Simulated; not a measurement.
# NbCo2 (Fd-3m): a series of runs, part 2 of 2

The steps go on from the part before.

**3. Relaxation of cell and atoms, PBE, collinear spin, ferromagnetic start**

Contents of input.yaml:

```yaml
crystal:
  lattice:
    - [0.0, 3.387, 3.387]
    - [3.387, 0.0, 3.387]
    - [3.387, 3.387, 0.0]
  atoms:
    - { symbol: Nb, position: [0.75, 0.75, 0.75] }
    - { symbol: Nb, position: [0.5, 0.5, 0.5] }
    - { symbol: Co, position: [0.125, 0.625, 0.125], spin: 2.0 }
    - { symbol: Co, position: [0.125, 0.125, 0.625], spin: 2.0 }
    - { symbol: Co, position: [0.625, 0.125, 0.125], spin: 2.0 }
    - { symbol: Co, position: [0.125, 0.125, 0.125], spin: 2.0 }
hamiltonian:
  xc: pbe
  pseudopotentials: { kind: paw }
magnetization:
  spin_polarized: true
kpoints:
  mp_grid: { grid: [7, 7, 7] }
scf:
  occupations: { method: fermi_dirac, width: 0.05 }
output:
  forces: true
  stress: true
  eigenvalues: true
relax:
  f_tol: 0.01
  max_steps: 40
  cell: { stress_tol: 0.05 }
```

Potentials or basis: built-in PAW.

Command:

```console
$ dft run input.yaml --threads 2 --pin off --max-ram 5632MiB --backend cpu --events-out ev --progress --plain --runs-dir out
```

The log of the run:

```text
Warning: RAYON_NUM_THREADS=2 ignored (pool sized by the plan → 2); use --threads N
Engine: dft, aarch64-unknown-linux-gnu
Pseudopotentials: kind: paw
Pseudopotential: Nb, paw, valence charge 13, recommended cutoff 420 eV (normal), Nb.paw
Pseudopotential: Co, paw, valence charge 17, recommended cutoff 420 eV (normal), Co.paw
Functional definition: PBE
  parameter kappa = 0.804
  parameter beta = 0.06672455060314922
  exchange = pbe_x(kappa = kappa, mu = beta*pi^2/3)
  correlation = pbe_c(beta = beta)
Crystal: 6 atoms, lattice volume = 77.710 Å³
Basis set: ecut = 420 eV, 1471 PW (Γ), exchange–correlation on 72×72×72 points (8 copies of the dense FFT grid, shifted against one another)
Bands: 62, of which v1, the nominal top of the filled ones, is band 47 counted from 1 (46 counted from 0)
Symmetry: 48 space group operations
Space group: Fd-3m (ITA 227), of the structure as read, at distance tolerance 4.3e-5 Å
Magnetic group: BNS 227.128 (UNI 1630), of the structure as read, at distance tolerance 4.3e-5 Å
k-points: 20 of 343
Non-local potential: Nb, projectors of the file, l = 0: 3, l = 1: 2, l = 2: 2, l = 3: 1
Non-local potential: Co, projectors of the file, l = 0: 3, l = 1: 2, l = 2: 3, l = 3: 1
[... 105 lines left out ...]
  atom   3  Co     0.00000000    -0.00000000     0.00000000
  atom   4  Co     0.00000000    -0.00000000    -0.00000000
  atom   5  Co     0.00000000     0.00000000     0.00000000
  atom   6  Co     0.00000000    -0.00000000     0.00000000
  max |Σ_I F_I| component: 2.31e-17 eV/Å
--- Stress (GPa, compression-positive) ---
       -0.021759       0.000000       0.000000
        0.000000      -0.021759       0.000000
        0.000000       0.000000      -0.021759
  P = ⅓ Tr σ = -0.0218 GPa (-0.218 kbar)
--- Band table (eV; the first three rows and the last of 40) ---
  k-point 0 ↑: bands = ["-75.7460", "-75.6812", "-75.6812", "-75.6812", "-39.3490", "-39.0874", "-39.0874", "-39.0874", "-38.9896", "-38.9896", "-38.8574", "-38.8574", "-38.8574", "-38.8403", "-38.8403", "-38.8403", "-35.6593", "-35.4895", "-11.8593", "-11.8593", "-11.8593", "-11.4588", "-11.4588", "-11.4588", "11.1782", "14.6821", "15.1337", "15.1337", "15.1337", "16.3246", "16.3246", "16.3246", "16.5048", "16.5048", "16.9662", "16.9662", "18.2543", "18.2543", "18.2543", "18.2850", "18.2850", "18.2850", "18.5461", "18.5461", "18.6574", "18.6574", "18.6574", "20.0071", "20.0071", "20.0071", "20.1382", "20.1382", "20.1382", "20.4873", "22.6952", "22.6952", "26.9378", "26.9378", "26.9378", "27.4016", "28.1608", "28.1608"]
  k-point 1 ↑: bands = ["-75.7437", "-75.6836", "-75.6812", "-75.6812", "-39.3354", "-39.0858", "-39.0816", "-39.0816", "-38.9864", "-38.9864", "-38.8736", "-38.8612", "-38.8612", "-38.8457", "-38.8457", "-38.8403", "-35.6525", "-35.4958", "-11.8676", "-11.8676", "-11.8569", "-11.4635", "-11.4500", "-11.4500", "11.4277", "14.7513", "15.1218", "15.1218", "15.2195", "16.1020", "16.2944", "16.2944", "16.5479", "16.5479", "17.1292", "17.1292", "17.8492", "17.9439", "17.9439", "18.3519", "18.3519", "18.3621", "18.5838", "18.5838", "18.6450", "18.8256", "18.8256", "19.2665", "19.9264", "19.9264", "20.0070", "20.1797", "20.1797", "21.3830", "22.5981", "22.5981", "25.4657", "26.5824", "26.5824", "27.7787", "28.3429", "28.3429"]
  k-point 2 ↑: bands = ["-75.7375", "-75.6898", "-75.6812", "-75.6812", "-39.3017", "-39.0797", "-39.0684", "-39.0684", "-38.9747", "-38.9747", "-38.9157", "-38.8816", "-38.8816", "-38.8505", "-38.8505", "-38.8403", "-35.6350", "-35.5121", "-11.8850", "-11.8850", "-11.8556", "-11.4696", "-11.4315", "-11.4315", "12.1246", "14.7394", "15.1345", "15.1345", "15.4914", "15.6518", "16.3610", "16.3610", "16.6484", "16.6484", "17.1215", "17.1215", "17.2110", "17.6519", "17.6519", "17.9259", "18.4374", "18.4374", "18.6174", "18.6375", "18.6375", "18.9167", "19.1922", "19.1922", "19.5640", "19.5640", "20.0069", "20.3698", "20.3698", "22.0342", "22.4759", "22.4759", "23.6717", "25.6245", "25.6245", "28.4628", "28.4628", "28.6075"]
  k-point 19 ↓: bands = ["-75.5190", "-75.5100", "-75.4819", "-75.4819", "-38.9902", "-38.9404", "-38.8252", "-38.8200", "-38.7891", "-38.7701", "-38.7442", "-38.7345", "-38.6939", "-38.6936", "-38.6928", "-38.6652", "-35.5969", "-35.5744", "-11.9719", "-11.9524", "-11.7190", "-11.6339", "-11.3949", "-11.3796", "13.9772", "14.3654", "15.1210", "15.3555", "15.8213", "16.1601", "16.3826", "16.4620", "16.6621", "16.7242", "16.8520", "16.8950", "17.2840", "17.3254", "17.4551", "17.6828", "17.7318", "17.9501", "18.4167", "18.4605", "19.0927", "19.2654", "19.5680", "19.5707", "19.9328", "20.0328", "20.3542", "20.5862", "21.2156", "21.7328", "21.8473", "22.3548", "22.4726", "22.4842", "25.6432", "27.2228", "29.5585", "29.6107"]
--- Relaxed structure (2 steps of the walk, 2 accepted, 1 SCFs on fresh bases) ---
  F+E_penalty+E_count = -29610.18888042 eV   max|allowed force component| = 4.433e-17 eV/Å   (the final SCF, on the basis selected at the relaxed cell)
  cell:  # Å, volume = 76.1788 Å³
    - [1.0827665569903128e-34, 3.3646099917600596, 3.3646099917600596]
    - [3.3646099917600596, 3.3836454905947274e-35, 3.3646099917600596]
    - [3.3646099917600596, 3.3646099917600596, 2.7467239864827783e-35]
  atoms:
    - { symbol: Nb, position: [0.75, 0.75, 0.75] }
    - { symbol: Nb, position: [0.5, 0.5, 0.5] }
    - { symbol: Co, position: [0.125, 0.625, 0.125] }
    - { symbol: Co, position: [0.125, 0.125, 0.625] }
    - { symbol: Co, position: [0.625, 0.125, 0.125] }
    - { symbol: Co, position: [0.125, 0.125, 0.125] }
```

Run time: 29 s. Hardware: 2 threads of Arm Neoverse V2, shared host; peak memory 0.49 GiB.

What came out:

* Free energy: -29610.1889 eV
* Relaxed volume: 12.70 Å³/atom
* Relaxed cell: a = 4.758 Å, b = 4.758 Å, c = 4.758 Å, α = 60.00°, β = 60.00°, γ = 60.00°
* Space group after relaxing (to 0.05 Å): Fd-3m (No. 227)
* Energy gained by relaxing: 3.5 meV/atom
* Ionic steps: 3
* Pressure after relaxing: 0.0 GPa
* Band gap on the k mesh: none (metal or under the smearing width)
* Net moment: 0.61 μB per cell
* Absolute moment: 0.74 μB per cell
* Site moments: Nb -0.02; Co +0.17 μB

The path:
```
step  energy change (eV)  largest force (eV/Å)  volume (Å³)
   1              0.0000                0.0000        77.71
   2             -0.0219                0.0000        76.18
   3             -0.0210                0.0000        76.18
```

Final structure:
```
CELL_PARAMETERS angstrom
0.00000 3.36461 3.36461
3.36461 0.00000 3.36461
3.36461 3.36461 0.00000
ATOMIC_POSITIONS crystal
Nb 0.75000 0.75000 0.75000
Nb 0.50000 0.50000 0.50000
Co 0.12500 0.62500 0.12500
Co 0.12500 0.12500 0.62500
Co 0.62500 0.12500 0.12500
Co 0.12500 0.12500 0.12500
```

Levels at points of the mesh, in eV from the Fermi level:
Spin up:
| k point | band 45 | band 46 | band 47 | band 48 | band 49 | band 50 |
| --- | --- | --- | --- | --- | --- | --- |
| (0.00, 0.00, 0.00) | -0.72 | -0.72 | -0.72 | 0.63 | 0.63 | 0.63 |
Spin down:
```
           k point  band 45  band 46  band 47  band 48  band 49  band 50
(0.00, 0.00, 0.00)    -0.53    -0.53    -0.53     0.79     0.79     0.79
```

Caveat: the plane-wave basis is chosen anew once the cell has moved, so the energies of steps on either side of that aren't comparable; the starting moments weren't kept.

**4. Relaxation of cell and atoms, PBEsol, collinear spin, ferromagnetic start**

input.yaml: that of step 3 with these lines changed.

```diff
@@ -13,3 +13,3 @@
 hamiltonian:
-  xc: pbe
+  xc: pbesol
   pseudopotentials: { kind: paw }
```

Command:

```console
$ dft run input.yaml --threads 2 --pin off --max-ram 5632MiB --backend cpu --events-out ev --progress --plain --runs-dir out
```

Wall time 47 s (2 threads of Arm Neoverse V2, shared host); peak memory 0.49 GiB.

Results (log left out):

```yaml
Free_energy: -29364.1049 eV
Relaxed_volume: 12.23 Å³/atom
Relaxed_cell: a = 4.700 Å, b = 4.700 Å, c = 4.700 Å, α = 60.00°, β = 60.00°, γ = 60.00°
Space_group_after_relaxing_to_0.05_Å: Fd-3m (No. 227)
Energy_gained_by_relaxing: 30.8 meV/atom
Ionic_steps: 5
Pressure_after_relaxing: 0.0 GPa
Band_gap_on_the_k_mesh: none (metal or under the smearing width)
Net_moment: 0.00 μB per cell
Absolute_moment: 0.00 μB per cell
```

The path:
```csv
step,energy change (eV),largest force (eV/Å),volume (Å³)
1,0.0000,0.0000,77.71
2,-0.1871,0.0000,73.18
3,-0.1874,0.0000,73.42
4,-0.1874,0.0000,73.40
5,-0.1850,0.0000,73.40
```

Final structure:
```cif
data_structure
_symmetry_space_group_name_H-M 'P 1'
_symmetry_Int_Tables_number 1
_cell_length_a 4.6996
_cell_length_b 4.6996
_cell_length_c 4.6996
_cell_angle_alpha 60.000
_cell_angle_beta 60.000
_cell_angle_gamma 60.000
_cell_volume 73.40
loop_
_atom_site_label
_atom_site_type_symbol
_atom_site_fract_x
_atom_site_fract_y
_atom_site_fract_z
_atom_site_occupancy
Nb1 Nb 0.75000 0.75000 0.75000 1
Nb2 Nb 0.50000 0.50000 0.50000 1
Co1 Co 0.12500 0.62500 0.12500 1
Co2 Co 0.12500 0.12500 0.62500 1
Co3 Co 0.62500 0.12500 0.12500 1
Co4 Co 0.12500 0.12500 0.12500 1
```

Levels at points of the mesh, in eV from the Fermi level:
Spin up:
```tsv
k point	band 43	band 44	band 45	band 46	band 47	band 48	band 49	band 50	band 51	band 52
(0.00, 0.00, 0.00)	-0.77	-0.77	-0.65	-0.65	-0.65	0.76	0.76	0.76	0.86	0.86
```
Spin down:
```tsv
k point	band 45	band 46	band 47	band 48	band 49	band 50
(0.00, 0.00, 0.00)	-0.65	-0.65	-0.65	0.76	0.76	0.76
```

Caveat: the starting moments collapsed, and a magnetic state may lie lower; the plane-wave basis is chosen anew once the cell has moved, so the energies of steps on either side of that aren't comparable; the PAW data sets come from PBE, with cores solved anew for the run's functional, which leaves a small shift of forces and pressure; the starting moments weren't kept.

**5. Relaxation of cell and atoms, RPBE, collinear spin, ferromagnetic start**

input.yaml: that of step 4 with these lines changed.

```diff
@@ -13,3 +13,3 @@
 hamiltonian:
-  xc: pbesol
+  xc: rpbe
   pseudopotentials: { kind: paw }
```

Command:

```console
$ dft run input.yaml --threads 2 --pin off --max-ram 5632MiB --backend cpu --events-out ev --progress --plain --runs-dir out
```

Wall time 29 s (2 threads of Arm Neoverse V2, shared host); peak memory 0.5 GiB.

The run converged. Its results:

```yaml
Free_energy: -29643.3522 eV
Relaxed_volume: 12.97 Å³/atom
Relaxed_cell: a = 4.792 Å, b = 4.792 Å, c = 4.792 Å, α = 60.00°, β = 60.00°, γ = 60.00°
Space_group_after_relaxing_to_0.05_Å: Fd-3m (No. 227)
Energy_gained_by_relaxing: 0.0 meV/atom
Ionic_steps: 3
Pressure_after_relaxing: 0.0 GPa
Band_gap_on_the_k_mesh: none (metal or under the smearing width)
Net_moment: 1.28 μB per cell
Absolute_moment: 1.59 μB per cell
Site_moments: Nb -0.04; Co +0.36 μB
```

The path:
| step | energy change (eV) | largest force (eV/Å) | volume (Å³) |
| --- | --- | --- | --- |
| 1 | 0.0000 | 0.0000 | 77.71 |
| 2 | 0.0000 | 0.0000 | 77.83 |
| 3 | -0.0001 | 0.0000 | 77.83 |

Final structure:
```yaml
crystal:
  lattice:
    - [0.00000, 3.38872, 3.38872]
    - [3.38872, 0.00000, 3.38872]
    - [3.38872, 3.38872, 0.00000]
  atoms:
    - { symbol: Nb, position: [0.75000, 0.75000, 0.75000] }
    - { symbol: Nb, position: [0.50000, 0.50000, 0.50000] }
    - { symbol: Co, position: [0.12500, 0.62500, 0.12500] }
    - { symbol: Co, position: [0.12500, 0.12500, 0.62500] }
    - { symbol: Co, position: [0.62500, 0.12500, 0.12500] }
    - { symbol: Co, position: [0.12500, 0.12500, 0.12500] }
```

Levels at points of the mesh, in eV from the Fermi level:
Spin up:
```tsv
k point	band 44	band 45	band 46	band 47	band 48	band 49	band 50	band 51	band 52	band 53
(0.00, 0.00, 0.00)	-0.93	-0.83	-0.83	-0.83	0.49	0.49	0.49	0.67	0.67	0.67
```
Spin down:
```tsv
k point	band 43	band 44	band 45	band 46	band 47	band 48	band 49	band 50	band 51	band 52
(0.00, 0.00, 0.00)	-0.56	-0.56	-0.43	-0.43	-0.43	0.83	0.83	0.83	0.88	0.88
```

Caveat: the plane-wave basis is chosen anew once the cell has moved, so the energies of steps on either side of that aren't comparable; the PAW data sets come from PBE, with cores solved anew for the run's functional, which leaves a small shift of forces and pressure.
